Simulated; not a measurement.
Take a crystal in which Zr has been replaced by Rh on all its sites, with the cell rescaled by a rough guess (in some cases also distorted within its space group) and nothing relaxed:

```yaml
crystal:
  lattice:
    - [-1.57041, 1.57041, 1.57041]
    - [1.57041, -1.57041, 1.57041]
    - [1.57041, 1.57041, -1.57041]
  atoms:
    - { symbol: Rh, position: [0.00000, 0.00000, 0.00000] }
```

Method: DFT PBE, scalar-relativistic, plane waves, PAW.

Cutoff 420 eV; k points 18×18×18 on the computed 1-atom cell (Γ-centred); Gaussian smearing, width 0.10 eV; no spin polarisation.

(1) Will this cell want to expand or contract, and how hard?

(2) Is it a metal on this mesh?

Results:

(1) The pressure is -13.4 GPa (positive in compression), so the cell would contract.

(2) Yes, a band crosses the Fermi level.

This bcc form isn't the element's structure at ambient conditions.

Run time: the PBE single point behind this took 7 s on one thread (processor not recorded). The command was `dft run input.yaml --threads 1 --pin off --max-ram 1331MiB --backend cpu --events-out ev --progress --plain --runs-dir out`. The program was a development build.
